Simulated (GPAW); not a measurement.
# SiC (Moissanite 3C) (F-43m) in GPAW: notebook, part 2 of 3

GPAW 26.7.0. The steps go on from the part before.

## 3. Band structure, PBE

Contents of run.py:

```python
from ase.dft.bandgap import bandgap
from ase.io import read, write
from gpaw import GPAW

atoms = read('SiC.xyz')

calc = GPAW(mode='lcao',
            h=0.16,
            basis='sz(dzp)',
            xc='PBE',
            kpts={'size': (10, 10, 10), 'gamma': True},
            occupations={'name': 'fermi-dirac', 'width': 0.05},
            convergence={'density': 1e-05, 'energy': 1e-05},
            maxiter=150,
            txt='gpaw.txt')
atoms.calc = calc
energy = atoms.get_potential_energy()
forces = atoms.get_forces()
calc.write('gs.gpw')
write('result.traj', atoms)
print(f'Energy: {energy:.6f} eV')
print('Forces (eV/A):')
print(forces.round(4))
print('Fermi level:', round(calc.get_fermi_level(), 4), 'eV')
print(f'Gap: {bandgap(calc)[0]:.4f} eV, direct: {bandgap(calc, direct=True)[0]:.4f} eV')

path = atoms.cell.bandpath('GXWKGLUWLK,UX', npoints=60, eps=1e-4)
bs_calc = calc.fixed_density(kpts=path, symmetry='off', txt='bands.txt')
bs = bs_calc.band_structure()
bs.write('bs.json')
print(f'Gap on the path: {bandgap(bs_calc)[0]:.4f} eV')
```

Contents of SiC.xyz:

```xyz
2
Lattice="0.0000000000 2.1790000000 2.1790000000 2.1790000000 0.0000000000 2.1790000000 2.1790000000 2.1790000000 0.0000000000" Properties=species:S:1:pos:R:3 pbc="T T T"
Si     0.0000000000      0.0000000000      0.0000000000
C      3.2685000000      3.2685000000      3.2685000000
```

Potentials or basis: GPAW PAW data sets (gpaw-data 1.2.1), lcao:sz(dzp).

Launch:

```
> OMP_NUM_THREADS=1 python run.py
```

gpaw.txt:

```text
__  _  _
 | _ |_)|_||  |
 |__||  | ||/\| - 26.7.0

Input parameters:
  mode=LCAO(),
  basis={'default': 'sz(dzp)'},
  convergence={'density': 1e-05, 'energy': 1e-05},
  h=0.16,
  kpts=MonkhorstPack(size=(10, 10, 10), gamma=True),
  maxiter=150,
  occupations=Occupations(name='fermi-dirac', width=0.05),
  xc=XC(name='PBE')

                 C

       Si

Atoms  # Å, Bohr magnetons
|   | symbol |        x |        y |        z |    initial magnetic moments |
|---|--------|----------|----------|----------|-----------------------------|
| 0 |     Si | 0.000000 | 0.000000 | 0.000000 | ( 0.0000,  0.0000,  0.0000) |
| 1 |      C | 3.268500 | 3.268500 | 3.268500 | ( 0.0000,  0.0000,  0.0000) |

Unit cell  # Å
| periodic |        x |        y |        z |  lengths |    angles |
|----------|----------|----------|----------|----------|-----------|
|      yes | 0.000000 | 2.179000 | 2.179000 | 3.081571 | 60.000000 |
|      yes | 2.179000 | 0.000000 | 2.179000 | 3.081571 | 60.000000 |
|      yes | 2.179000 | 2.179000 | 0.000000 | 3.081571 | 60.000000 |

Number of symmetries: 24
Symmetry operations  # r_c * U_cc + t_c -> r_c
|    | kind |            matrix            |
|----|------|------------------------------|
|  0 |  E   |  1, 0, 0,  0, 1, 0,  0, 0, 1 |
|  1 |  σ   |  1, 0, 0,  0, 0, 1,  0, 1, 0 |
|  2 |  σ   |  1, 0,-1,  0, 1,-1,  0, 0,-1 |
|  3 |  C3  |  1, 0,-1,  0, 0,-1,  0, 1,-1 |
|  4 |  C3  |  1,-1, 0,  0,-1, 1,  0,-1, 0 |
|  5 |  σ   |  1,-1, 0,  0,-1, 0,  0,-1, 1 |
|  6 |  σ   |  0, 1, 0,  1, 0, 0,  0, 0, 1 |
|  7 |  C3  |  0, 1, 0,  0, 0, 1,  1, 0, 0 |
|  8 |  C2  |  0, 1,-1,  1, 0,-1,  0, 0,-1 |
|  9 |  S4  |  0, 1,-1,  0, 0,-1,  1, 0,-1 |
| 10 |  C3  |  0, 0, 1,  1, 0, 0,  0, 1, 0 |
| 11 |  σ   |  0, 0, 1,  0, 1, 0,  1, 0, 0 |
| 12 |  S4  |  0, 0,-1,  1, 0,-1,  0, 1,-1 |
| 13 |  C3  |  0, 0,-1,  0, 1,-1,  1, 0,-1 |
| 14 |  S4  |  0,-1, 1,  1,-1, 0,  0,-1, 0 |
| 15 |  C2  |  0,-1, 1,  0,-1, 0,  1,-1, 0 |
| 16 |  C3  |  0,-1, 0,  1,-1, 0,  0,-1, 1 |
| 17 |  S4  |  0,-1, 0,  0,-1, 1,  1,-1, 0 |
| 18 |  S4  | -1, 1, 0, -1, 0, 1, -1, 0, 0 |
| 19 |  C3  | -1, 1, 0, -1, 0, 0, -1, 0, 1 |
| 20 |  C3  | -1, 0, 1, -1, 1, 0, -1, 0, 0 |
| 21 |  S4  | -1, 0, 1, -1, 0, 0, -1, 1, 0 |
| 22 |  σ   | -1, 0, 0, -1, 1, 0, -1, 0, 1 |
| 23 |  C2  | -1, 0, 0, -1, 0, 1, -1, 1, 0 |

BZ-sampling:
  Number of BZ points: 1000
  Number of IBZ points: 47

  Monkhorst-Pack size: [10, 10, 10]
  Monkhorst-Pack shift: [0.05, 0.05, 0.05]

K-points  # in reciprocal-cell coordinates
|     |                                coordinates |     weight |
|-----|--------------------------------------------|------------|
|   0 | (  0.00000000,   0.00000000,   0.00000000) | 0.00100000 |
|   1 | (  0.10000000,   0.10000000,   0.00000000) | 0.00600000 |
|   2 | (  0.10000000,   0.10000000,   0.10000000) | 0.00800000 |
|   3 | (  0.20000000,   0.10000000,   0.10000000) | 0.01200000 |
|   4 | (  0.20000000,   0.20000000,   0.00000000) | 0.00600000 |
|   5 | (  0.20000000,   0.20000000,   0.10000000) | 0.02400000 |
|   6 | (  0.20000000,   0.20000000,   0.20000000) | 0.00800000 |
|   7 | (  0.30000000,   0.20000000,   0.10000000) | 0.02400000 |
|   8 | (  0.30000000,   0.20000000,   0.20000000) | 0.02400000 |
|   9 | (  0.30000000,   0.30000000,   0.00000000) | 0.00600000 |
| ... |                                            |            |
|  46 | (  0.50000000,   0.50000000,   0.50000000) | 0.00400000 |

basis functions: 8
Spin-components: 1 (collinear spins)
Bands:           8
Projectors:      10
Spin-degeneracy: 2
Datatype:        <class 'complex'>

Parallelization:
  kpt:    1
  domain: 1
  band:   1

Density:
  Valence electrons: 8.0
  Components: 1
  Grid points: [16 16 16]
  Charge: 0.0  # |e|

Potential:
  Grid points: [16 16 16]

species:
  Si:
    name:    Silicon
    Z:       14.0
    valence: 4
    core:    10
    charge:  0.0  # [|e|]
    compensation charges:
      type: gauss
      rc: 0.33  # [Å]
      lmax: 2
    cutoffs:
      filter: 1.86  # [Å]
      core: 2.06  # [Å]
    projectors
    | kind |    occ | energy [eV] | rcut [Å] |
    |------|--------|-------------|----------|
[... 131 lines left out ...]
|   0 | (  0.00000000,   0.00000000,   0.00000000) | 0.00100000 |
|   1 | (  0.10000000,   0.10000000,   0.00000000) | 0.00600000 |
|   2 | (  0.10000000,   0.10000000,   0.10000000) | 0.00800000 |
|   3 | (  0.20000000,   0.10000000,   0.10000000) | 0.01200000 |
|   4 | (  0.20000000,   0.20000000,   0.00000000) | 0.00600000 |
|   5 | (  0.20000000,   0.20000000,   0.10000000) | 0.02400000 |
|   6 | (  0.20000000,   0.20000000,   0.20000000) | 0.00800000 |
|   7 | (  0.30000000,   0.20000000,   0.10000000) | 0.02400000 |
|   8 | (  0.30000000,   0.20000000,   0.20000000) | 0.02400000 |
|   9 | (  0.30000000,   0.30000000,   0.00000000) | 0.00600000 |
| ... |                                            |            |
|  46 | (  0.50000000,   0.50000000,   0.50000000) | 0.00400000 |

basis functions: 8
Spin-components: 1 (collinear spins)
Bands:           8
Projectors:      10
Spin-degeneracy: 2
Datatype:        <class 'complex'>

Parallelization:
  kpt:    1
  domain: 1
  band:   1

Density:
  Valence electrons: 8.0
  Components: 1
  Grid points: [16 16 16]
  Charge: 0.0  # |e|

Potential:
  Grid points: [16 16 16]

species:
  Si:
    name:    Silicon
    Z:       14.0
    valence: 4
    core:    10
    charge:  0.0  # [|e|]
    compensation charges:
      type: gauss
      rc: 0.33  # [Å]
      lmax: 2
    cutoffs:
      filter: 1.86  # [Å]
      core: 2.06  # [Å]
    projectors
    | kind |    occ | energy [eV] | rcut [Å] |
    |------|--------|-------------|----------|
    |   3s |  2.000 |     -10.812 |    1.058 |
    |   3p |  2.000 |      -4.081 |    1.058 |
    |    s |        |      16.399 |    1.058 |
    |    p |        |      23.130 |    1.058 |
    |    d |        |       0.000 |    1.058 |

    LCAO basis set for Si:
      Name: sz(dzp)
      File: <dir>
      Number of radial functions: 2
      Number of spherical harmonics: 4
        l=0, rc=6.8594 Bohr: 3s-sz confined orbital
        l=1, rc=9.0625 Bohr: 3p-sz confined orbital
      Number of RI-basis functions 0

  C:
    name:    Carbon
    Z:       6.0
    valence: 4
    core:    2
    charge:  0.0  # [|e|]
    compensation charges:
      type: gauss
      rc: 0.20  # [Å]
      lmax: 2
    cutoffs:
      filter: 1.14  # [Å]
      core: 1.14  # [Å]
    projectors
    | kind |    occ | energy [eV] | rcut [Å] |
    |------|--------|-------------|----------|
    |   2s |  2.000 |     -13.751 |    0.635 |
    |   2p |  2.000 |      -5.284 |    0.635 |
    |    s |        |      13.461 |    0.635 |
    |    p |        |      21.927 |    0.635 |
    |    d |        |       0.000 |    0.635 |

    LCAO basis set for C:
      Name: sz(dzp)
      File: <dir>
      Number of radial functions: 2
      Number of spherical harmonics: 4
        l=0, rc=5.5469 Bohr: 2s-sz confined orbital
        l=1, rc=6.6719 Bohr: 2p-sz confined orbital
      Number of RI-basis functions 0

Reference energy: -8913.972366  # eV

eigensolver:
  <gpaw.new.lcao.eigensolver.LCAOEigensolver object>
density mixing:
  MSR1-Mixer
  Pratt-step length: 0.05
  Maximum mixing coefficient: 0.75
  Old densities: 10
  SVD Regularization: 0.005
  Good broyden scale: 1.0
  Trust region scale: 1.0
  Backstep threshold: 4.0
  History deletion threshold: 6.0
  Fourier metric: weight=20.0, sigma=0.015

occupation numbers:
  Fermi-Dirac:
    width: 0.0500  # eV

FastPoissonSolver using
    Stencil: 12*3+1=37 point O(h^6) finite-difference Laplacian
    FFT axes: [np.int64(0), np.int64(1), np.int64(2)]
    FST axes: []

xc functional:
  name: PBE with 2 nearest neighbor stencil
interpolation: tri-quintic # 5. degree polynomial

convergence criteria:
- Maximum integral of absolute [dens]ity change: 1e-05 electrons / valence electron
- Maximum [total energy] change in last 3 cyles: 1e-05 eV / valence electron
- Maximum integral of absolute [eigenst]ate change: 4e-08 eV^2 / valence electron
maximum number of iterations: 150

SCF iterations
|iter     | |      energy | eigst |  dens |
|---------|-|-------------|-------|-------|
|iter:   1| |  -14.401711 |      c|       |
|iter:   2| |  -14.089744 |      c| -0.63 |
|iter:   3| |  -13.029960 |      c| -0.68 |
|iter:   4| |  -13.037914 |      c| -1.56 |
|iter:   5| |  -13.040712 |      c| -1.86 |
|iter:   6| |  -13.040713 |      c| -3.71 |
|iter:   7| |  -13.040715c|      c| -4.11 |
|iter:   8| |  -13.040715c|      c| -6.34c|

Converged in 8 steps
Energy contributions relative to reference atoms: (reference = -8913.972366)

Energy contributions:
  Kinetic:          20.514337
  Coulomb:         -16.491763
  Zero:              0.084519
  External:          0.000000
  Xc:              -17.147808
  Entropy:          -0.000000
  Spinorbit:         0.000000
  ----------------------------
  Free energy:     -13.040715
  Extrapolated:    -13.040715

dipole moment: (-7.951335, -7.951335, -7.951335)  # |e|*Ang

Fermi level: 10.021
Eigenvalues  # (at kpt = [0.000, 0.000, 0.000])
| band index |      eig [eV] | occ [0-2] |
|------------|---------------|-----------|
|          0 |        -7.212 |     2.000 |
|          1 |         9.140 |     2.000 |
|          2 |         9.140 |     2.000 |
|          3 |         9.145 |     2.000 |
|          4 |        15.365 |     0.000 |
|          5 |        16.147 |     0.000 |
|          6 |        16.147 |     0.000 |
|          7 |        16.149 |     0.000 |

Gap: 3.171 eV
Transition (v -> c):
  (s=0, k=0, n=3, [0.00, 0.00, 0.00]) -> (s=0, k=41, n=4, [0.50, 0.50, 0.00])
Direct/indirect transitions are different
Direct gap: 6.219 eV
Transition at: (s=0, k=0, n=3, [0.00, 0.00, 0.00])

Forces  # eV/Ang
|       x |        y |        z |
|---------|----------|----------|
| 0.00000 |  0.00000 |  0.00000 |  # Si   0
| 0.00000 | -0.00000 | -0.00000 |  # C    1

# Writing to gs.gpw (mode='')
```

Run time: 29 s. Hardware: 1 thread of Intel Xeon 6975P-C (Granite Rapids), shared host; peak memory 0.14 GiB.

The run converged, but some of its settings lie outside the range that counts as converged, so its numbers aren't taken as properties of the crystal.

What came out:

```yaml
Free_energy: -13.0407 eV
Band_gap_on_the_k_mesh: 3.17 eV, indirect (least direct gap 6.22 eV)
Band_gap_along_the_path: 3.17 eV, indirect (least direct gap 6.22 eV)
```

Caveat: the real-space grid adds noise to forces; the basis of atomic orbitals isn't converged, which shifts pressures, moduli and gaps.

## 4. Equation of state, optPBE-vdW

Contents of run.py:

```python
from ase.eos import EquationOfState
from ase.io import Trajectory, read
from ase.units import GPa
from gpaw import GPAW, PW

atoms = read('SiC.cif')

traj = Trajectory('eos.traj', 'w')
volumes, energies = [], []
for x in [0.94, 0.96, 0.98, 1.0, 1.02, 1.04, 1.06]:
    a = atoms.copy()
    a.set_cell(atoms.cell * x**(1 / 3), scale_atoms=True)
    calc = GPAW(mode=PW(800),
                xc={'name': 'optPBE-vdW', 'backend': 'libvdwxc'},
                kpts={'size': (10, 10, 10), 'gamma': True},
                occupations={'name': 'fermi-dirac', 'width': 0.05},
                nbands=11,
                convergence={'density': 1e-05, 'energy': 1e-05},
                maxiter=150,
                txt=f'eos-{x:.2f}.txt')
    a.calc = calc
    energies.append(a.get_potential_energy(force_consistent=True))
    volumes.append(a.get_volume())
    calc.write(f'eos-{x:.2f}.gpw')
    traj.write(a)
    print(f'{x:.2f} {volumes[-1]:10.4f} A^3 {energies[-1]:14.6f} eV', flush=True)

v0, e0, B = EquationOfState(volumes, energies, eos='birchmurnaghan').fit()
print(f'V0 = {v0:.4f} A^3, E0 = {e0:.6f} eV, B0 = {B / GPa:.2f} GPa')
```

Contents of SiC.cif:

```cif
data_SiC
_cell_length_a 3.08157135
_cell_length_b 3.08157135
_cell_length_c 3.08157135
_cell_angle_alpha 60.00000000
_cell_angle_beta 60.00000000
_cell_angle_gamma 60.00000000
_space_group_name_H-M_alt 'P1'
_space_group_name_Hall 'P 1'
_space_group_IT_number 1
loop_
_space_group_symop_operation_xyz
'x,y,z'
loop_
_atom_site_label
_atom_site_type_symbol
_atom_site_symmetry_multiplicity
_atom_site_Wyckoff_symbol
_atom_site_fract_x
_atom_site_fract_y
_atom_site_fract_z
_atom_site_occupancy
Si1 Si 1 a 0.0000000000 0.0000000000 0.0000000000 1
C1 C 1 a 0.7500000000 0.7500000000 0.7500000000 1
```

Potentials or basis: GPAW PAW data sets (gpaw-data 1.2.1), pw.

Launch:

```
> OMP_NUM_THREADS=1 python run.py
```

The program printed:

```text
__  _  _
 | _ |_)|_||  |
 |__||  | ||/\| - 26.7.0

Input parameters:
  mode=PW(ecut=800.0),
  convergence={'density': 1e-05, 'energy': 1e-05},
  kpts=MonkhorstPack(size=(10, 10, 10), gamma=True),
  maxiter=150,
  nbands=11,
  occupations=Occupations(name='fermi-dirac', width=0.05),
  xc=XC(name='optPBE-vdW', backend='libvdwxc')

Diagonalizing LCAO Hamiltonian
Converting LCAO to pw mode

                    C

       Si

Atoms  # Å, Bohr magnetons
|   | symbol |        x |        y |        z |    initial magnetic moments |
|---|--------|----------|----------|----------|-----------------------------|
| 0 |     Si | 0.000000 | 0.000000 | 0.000000 | ( 0.0000,  0.0000,  0.0000) |
| 1 |      C | 4.527997 | 2.614240 | 1.848547 | ( 0.0000,  0.0000,  0.0000) |

Unit cell  # Å
| periodic |        x |        y |        z |  lengths |    angles |
|----------|----------|----------|----------|----------|-----------|
|      yes | 3.018664 | 0.000000 | 0.000000 | 3.018664 | 60.000000 |
|      yes | 1.509332 | 2.614240 | 0.000000 | 3.018664 | 60.000000 |
|      yes | 1.509332 | 0.871413 | 2.464729 | 3.018664 | 60.000000 |

Number of symmetries: 24
Symmetry operations  # r_c * U_cc + t_c -> r_c
|    | kind |            matrix            |
|----|------|------------------------------|
|  0 |  E   |  1, 0, 0,  0, 1, 0,  0, 0, 1 |
|  1 |  σ   |  1, 0, 0,  0, 0, 1,  0, 1, 0 |
|  2 |  σ   |  1, 0,-1,  0, 1,-1,  0, 0,-1 |
|  3 |  C3  |  1, 0,-1,  0, 0,-1,  0, 1,-1 |
|  4 |  C3  |  1,-1, 0,  0,-1, 1,  0,-1, 0 |
|  5 |  σ   |  1,-1, 0,  0,-1, 0,  0,-1, 1 |
[... 139 lines left out ...]

xc functional:
  name: vdW-optPBE with libvdwxc
  Mode: serial
  Semilocal: GGA_X_OPTPBE_VDW+LDA_C_PW with 2 nearest neighbor stencil
  Corresponding non-local functional: vdW-DF
  Local blocksize: 40 x 40 x 40
  PAW datasets: PBE

convergence criteria:
- Maximum integral of absolute [dens]ity change: 1e-05 electrons / valence electron
- Maximum [total energy] change in last 3 cyles: 1e-05 eV / valence electron
- Maximum integral of absolute [eigenst]ate change: 4e-08 eV^2 / valence electron
maximum number of iterations: 150

SCF iterations
|iter     | |      energy | eigst |  dens |
|---------|-|-------------|-------|-------|
|iter:   1| |  -27.381170 | -0.12 |       |
|iter:   2| |  -26.941061 | -2.31 | -0.54 |
|iter:   3| |  -25.433933 | -0.73 | -0.58 |
|iter:   4| |  -25.443271 | -2.88 | -1.30 |
|iter:   5| |  -25.448350 | -3.39 | -1.67 |
|iter:   6| |  -25.448454 | -5.23 | -2.62 |
|iter:   7| |  -25.448463 | -6.36 | -3.19 |
|iter:   8| |  -25.448463c| -8.04c| -4.06 |
|iter:   9| |  -25.448463c| -7.89c| -4.89 |
|iter:  10| |  -25.448463c| -8.79c| -5.60c|

Converged in 10 steps
Energy contributions relative to reference atoms: (reference = -8913.972366)

Energy contributions:
  Kinetic:          24.614473
  Coulomb:         -20.223062
  Zero:             -0.017642
  External:          0.000000
  Xc:              -29.822233
  Entropy:          -0.000000
  Spinorbit:         0.000000
  ----------------------------
  Free energy:     -25.448463
  Extrapolated:    -25.448463

dipole moment: (-11.134288, -6.428384, -4.545554)  # |e|*Ang

Fermi level: 9.713
Eigenvalues  # (at kpt = [0.000, 0.000, 0.000])
| band index |      eig [eV] | occ [0-2] |
|------------|---------------|-----------|
|          0 |        -6.863 |     2.000 |
|          1 |         8.952 |     2.000 |
|          2 |         8.952 |     2.000 |
|          3 |         8.952 |     2.000 |
|          4 |        16.118 |     0.000 |
|          5 |        16.778 |     0.000 |
|          6 |        16.778 |     0.000 |
|          7 |        16.778 |     0.000 |
|          8 |        23.935 |     0.000 |
|          9 |        23.935 |     0.000 |
|         10 |        26.659 |     0.000 |

Gap: 1.479 eV
Transition (v -> c):
  (s=0, k=0, n=3, [0.00, 0.00, 0.00]) -> (s=0, k=41, n=4, [0.50, 0.50, 0.00])
Direct/indirect transitions are different
Direct gap: 4.752 eV
Transition at: (s=0, k=41, n=3, [0.50, 0.50, 0.00])
# Writing to eos-0.94.gpw (mode='')
```

stdout:

```text
0.94    19.4504 A^3     -25.448463 eV
0.96    19.8643 A^3     -25.500552 eV
0.98    20.2781 A^3     -25.537919 eV
1.00    20.6920 A^3     -25.562050 eV
1.02    21.1058 A^3     -25.574153 eV
1.04    21.5196 A^3     -25.575248 eV
1.06    21.9335 A^3     -25.566444 eV
V0 = 21.3560 A^3, E0 = -25.576053 eV, B0 = 206.10 GPa
```

It took 44 s on 1 thread of Intel Xeon 6975P-C (Granite Rapids), shared host; peak memory 0.24 GiB.

Results:

- Equilibrium volume: 10.68 Å³/atom
- Bulk modulus: 206 GPa
- Pressure derivative of the bulk modulus: 4.0

Energy against volume, from the lowest point:
| volume (Å³/atom) | energy (meV/atom) |
| --- | --- |
| 9.725 | 63.39 |
| 9.932 | 37.35 |
| 10.139 | 18.66 |
| 10.346 | 6.60 |
| 10.553 | 0.55 |
| 10.760 | 0.00 |
| 10.967 | 4.40 |

Caveat: the PAW data sets were made with another functional, which shifts forces and pressure a little.

[end of part 2 of 3]
